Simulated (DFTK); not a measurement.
# Fe (Im-3m) in DFTK: equation of state

How stiff is Fe in PBEsol, and what volume does it want? The cell is scaled to several volumes.

Program: DFTK 0.8.2. These are calculated values, not measurements. Logs are shortened: lines on timing, memory, paths and dates and some standing lists are left out, and cuts for length are marked.

## (1) The structure

The structure is cubic, space group Im-3m (No. 229). The conventional cell has a = 2.886 Å, b = 2.886 Å, c = 2.886 Å, α = 90.00°, β = 90.00°, γ = 90.00°. Fe (site symmetry m-3m) has 8 Fe at 2.50 Å as nearest neighbours.

## (2) Equation of state, PBEsol, collinear spin, ferromagnetic start

run.jl reads:

```julia
using DFTK
using PseudoPotentialData
using Unitful, UnitfulAtomic
using LinearAlgebra, Printf
include("save.jl")
disable_threading()

# lattice vectors are the columns
lattice = austrip(1u"Å") * [        -1.443          1.443          1.443;
                    1.443         -1.443          1.443;
                    1.443          1.443         -1.443]
symbols   = [:Fe]
positions = [[0.0, 0.0, 0.0]]
pseudopotentials = PseudoFamily("dojo.nc.sr.pbesol.v0_4_1.standard.upf")
elements = Dict(s => ElementPsp(s, pseudopotentials) for s in unique(symbols))
atoms    = [elements[s] for s in symbols]
magnetic_moments = [3.0]

build_model(lattice, positions; symmetries=true) =
    model_DFT(lattice, atoms, positions;
              functionals=PBEsol(),
              magnetic_moments,
              spin_polarization=:collinear,
              temperature=austrip(0.05u"eV"),
              smearing=Smearing.FermiDirac(),
              symmetries)
Ecut  = 45.0  # hartree
kgrid = [13, 13, 13]
tol   = 1e-6
to_GPa = ustrip(uconvert(u"GPa", 1u"hartree/bohr^3"))

results["points"] = []
for scale in [0.94, 0.96, 0.98, 1.0, 1.02, 1.04, 1.06]
    println("\n=== scale = ", scale)
    model = build_model(cbrt(scale) * lattice, positions)
    basis = PlaneWaveBasis(model; Ecut, kgrid)
    t0 = time()
    scfres = self_consistent_field(basis;
                                   tol,
                                   ρ=guess_density(basis, magnetic_moments),
                                   nbandsalg=AdaptiveBands(model; n_bands_converge=14))
    seconds = time() - t0
    @printf "SCF: %d iterations, %.1f s\n" scfres.n_iter seconds
    forces = compute_forces_cart(scfres)
    stress = compute_stresses_cart(scfres)
    @printf "V = %.5f Å^3  F = %.8f Ha  max force = %.5f eV/Å  p = %.4f GPa\n" ustrip(auconvert(u"Å^3", model.unit_cell_volume)) scfres.energies.total ustrip(auconvert(u"eV/Å", maximum(norm, forces))) (-tr(stress) / 3 * to_GPa)
    push!(results["points"], save_scf!(scfres; forces, stress, d=Dict{String,Any}("seconds" => seconds, "n_matvec" => get(scfres, :n_matvec, 0))))
end

# third-order Birch-Murnaghan fit in x = V^(-2/3)
V = [0.94, 0.96, 0.98, 1.0, 1.02, 1.04, 1.06] * abs(det(lattice))
E = [p["total"] for p in results["points"]]
x = V .^ (-2 / 3)
c = [x .^ 0 x x .^ 2 x .^ 3] \ E
Δ = c[3]^2 - 3c[2] * c[4]
if Δ > 0
    x0 = (-c[3] + sqrt(Δ)) / 3c[4]
    B0 = 4 / 9 * x0^(7 / 2) * (2c[3] + 6c[4] * x0)
    @printf "V0 = %.4f Å^3  B0 = %.2f GPa\n" ustrip(auconvert(u"Å^3", x0^(-3 / 2))) B0 * to_GPa
end
```

Potentials or basis: dojo.nc.sr.pbesol.v0_4_1.standard.upf (PBEsol).

The run is started by

```sh
$ julia --threads=1 run.jl  # save.jl only writes the numbers to a file and isn't shown; printed stress counts tension as positive; times include loading and compiling
```

The log of the run:

```text
=== scale = 0.94
n     Energy            log10(ΔE)   log10(Δρ)   Magnet   |Magn|   Diag   Δtime
---   ---------------   ---------   ---------   ------   ------   ----   ------
  1   -125.2035627456                   -0.66    2.351    2.372    4.4    8.34s
  2   -125.2133989619       -2.01       -1.11    2.252    2.314    1.0    3.79s
  3   -125.2174087840       -2.40       -1.61    2.190    2.288    2.2    4.51s
  4   -125.2178637928       -3.34       -1.97    2.175    2.286    1.0    4.05s
  5   -125.2179160815       -4.28       -2.50    2.178    2.292    1.9    3.97s
  6   -125.2179197998       -5.43       -2.99    2.180    2.294    1.9    4.01s
  7   -125.2179199875       -6.73       -3.55    2.181    2.296    1.6    4.34s
  8   -125.2179200076       -7.70       -4.02    2.181    2.296    1.9    3.77s
  9   -125.2179200082       -9.19       -4.86    2.181    2.296    1.8    3.81s
 10   -125.2179200083      -10.10       -5.33    2.181    2.296    2.5    4.42s
[... 70 further cycles ...]
  4   -125.2130967266       -3.43       -2.09    2.605    2.754    1.2    3.16s
  5   -125.2131126341       -4.80       -2.62    2.613    2.764    1.5    3.45s
  6   -125.2131144869       -5.73       -3.12    2.615    2.767    2.1    3.91s
  7   -125.2131145616       -7.13       -3.77    2.615    2.767    1.6    3.64s
  8   -125.2131145706       -8.05       -4.28    2.615    2.767    2.2    4.91s
  9   -125.2131145712       -9.23       -4.85    2.615    2.767    1.9    3.88s
 10   -125.2131145712      -10.29       -5.30    2.615    2.767    1.9    3.74s
 11   -125.2131145712   +  -11.73       -5.66    2.615    2.767    1.6    3.43s
 12   -125.2131145712      -12.07       -5.99    2.615    2.767    1.5    3.85s
 13   -125.2131145712      -12.77       -6.61    2.615    2.767    1.8    3.56s
SCF: 13 iterations, 52.9 s
V = 12.73987 Å^3  F = -125.21311457 Ha  max force = 0.00000 eV/Å  p = -18.8025 GPa
V0 = 10.8119 Å^3  B0 = 231.22 GPa
```

Wall time 11 min (1 thread of Intel Xeon 6975P-C (Granite Rapids), shared host); peak memory 1.9 GiB.

What came out:

```
Equilibrium volume : 10.81 Å³/atom (rough: see the caveat)
Bulk modulus       : 231 GPa (rough)
```

Energy against volume, from the lowest point:
```
volume (Å³/atom)  energy (meV/atom)
          11.298               0.00
          11.538              14.78
          11.778              33.43
          12.019              55.33
          12.259              79.22
          12.499             104.00
          12.740             130.76
```

Caveat: the minimum lies near or beyond the end of the volumes run; the fit is doubtful: noisy points or a state that changes with volume.

## (3) Single point, PBEsol, collinear spin, ferromagnetic start, 11.30 Å³/atom (volume scaled by 0.94)

run.jl is that of step 2.

Potentials or basis: dojo.nc.sr.pbesol.v0_4_1.standard.upf (PBEsol).

The run is started by

```sh
$ julia --threads=1 run.jl  # one pass of the loop, scale = 0.94; save.jl only writes the numbers to a file and isn't shown; printed stress counts tension as positive; times include loading and compiling
```

It took 54 s on 1 thread of Intel Xeon 6975P-C (Granite Rapids), shared host.

Results (log left out):

```yaml
Free_energy: -3407.3532 eV
Pressure: -8.4 GPa
Band_gap_on_the_k_mesh: none (metal or under the smearing width)
Net_moment: 2.18 μB per cell
Absolute_moment: 2.30 μB per cell
```

Caveat: the minimum lies near or beyond the end of the volumes run.

## (4) Single point, PBEsol, collinear spin, ferromagnetic start, 11.54 Å³/atom (volume scaled by 0.96)

run.jl is that of step 3.

The run is started by

```sh
$ julia --threads=1 run.jl  # one pass of the loop, scale = 0.96; save.jl only writes the numbers to a file and isn't shown; printed stress counts tension as positive; times include loading and compiling
```

It took 50 s on 1 thread of Intel Xeon 6975P-C (Granite Rapids), shared host.

It converged, with:

- Free energy: -3407.3384 eV
- Pressure: -11.4 GPa
- Band gap on the k mesh: none (metal or under the smearing width)
- Net moment: 2.24 μB per cell
- Absolute moment: 2.36 μB per cell

Caveat: the minimum lies near or beyond the end of the volumes run.

## (5) Single point, PBEsol, collinear spin, ferromagnetic start, 11.78 Å³/atom (volume scaled by 0.98)

run.jl is that of step 4.

The run is started by

```sh
$ julia --threads=1 run.jl  # one pass of the loop, scale = 0.98; save.jl only writes the numbers to a file and isn't shown; printed stress counts tension as positive; times include loading and compiling
```

It took 51 s on 1 thread of Intel Xeon 6975P-C (Granite Rapids), shared host.

The run converged. Its results:

```yaml
Free_energy: -3407.3198 eV
Pressure: -13.7 GPa
Band_gap_on_the_k_mesh: none (metal or under the smearing width)
Net_moment: 2.31 μB per cell
Absolute_moment: 2.44 μB per cell
```

Caveat: the minimum lies near or beyond the end of the volumes run.

## (6) Single point, PBEsol, collinear spin, ferromagnetic start, 12.02 Å³/atom

run.jl is that of step 5.

Potentials or basis: dojo.nc.sr.pbesol.v0_4_1.standard.upf (PBEsol).

The run is started by

```sh
$ julia --threads=1 run.jl  # one pass of the loop, scale = 1.0; save.jl only writes the numbers to a file and isn't shown; printed stress counts tension as positive; times include loading and compiling
```

Wall time 51 s (1 thread of Intel Xeon 6975P-C (Granite Rapids), shared host).

It converged, with:

```yaml
Free_energy: -3407.2979 eV
Pressure: -15.6 GPa
Band_gap_on_the_k_mesh: none (metal or under the smearing width)
Net_moment: 2.38 μB per cell
Absolute_moment: 2.51 μB per cell
```

Caveat: the minimum lies near or beyond the end of the volumes run.

## (7) Single point, PBEsol, collinear spin, ferromagnetic start, 12.26 Å³/atom (volume scaled by 1.02)

run.jl is that of step 6.

The run is started by

```sh
$ julia --threads=1 run.jl  # one pass of the loop, scale = 1.02; save.jl only writes the numbers to a file and isn't shown; printed stress counts tension as positive; times include loading and compiling
```

It took 54 s on 1 thread of Intel Xeon 6975P-C (Granite Rapids), shared host.

It converged, with:

* Free energy: -3407.2740 eV
* Pressure: -16.3 GPa
* Band gap on the k mesh: none (metal or under the smearing width)
* Net moment: 2.49 μB per cell
* Absolute moment: 2.63 μB per cell

Caveat: the minimum lies near or beyond the end of the volumes run.

## (8) Single point, PBEsol, collinear spin, ferromagnetic start, 12.50 Å³/atom (volume scaled by 1.04)

run.jl is that of step 7.

The run is started by

```sh
$ julia --threads=1 run.jl  # one pass of the loop, scale = 1.04; save.jl only writes the numbers to a file and isn't shown; printed stress counts tension as positive; times include loading and compiling
```

Run time: 54 s. Hardware: 1 thread of Intel Xeon 6975P-C (Granite Rapids), shared host.

The run converged. Its results:

- Free energy: -3407.2492 eV
- Pressure: -17.2 GPa
- Band gap on the k mesh: none (metal or under the smearing width)
- Net moment: 2.57 μB per cell
- Absolute moment: 2.72 μB per cell

Caveat: the minimum lies near or beyond the end of the volumes run.

## (9) Single point, PBEsol, collinear spin, ferromagnetic start, 12.74 Å³/atom (volume scaled by 1.06)

run.jl is that of step 8.

Potentials or basis: dojo.nc.sr.pbesol.v0_4_1.standard.upf (PBEsol).

The run is started by

```sh
$ julia --threads=1 run.jl  # one pass of the loop, scale = 1.06; save.jl only writes the numbers to a file and isn't shown; printed stress counts tension as positive; times include loading and compiling
```

Run time: 53 s. Hardware: 1 thread of Intel Xeon 6975P-C (Granite Rapids), shared host.

Results:

* Free energy: -3407.2224 eV
* Pressure: -18.8 GPa
* Band gap on the k mesh: none (metal or under the smearing width)
* Net moment: 2.61 μB per cell
* Absolute moment: 2.77 μB per cell

Caveat: the minimum lies near or beyond the end of the volumes run.
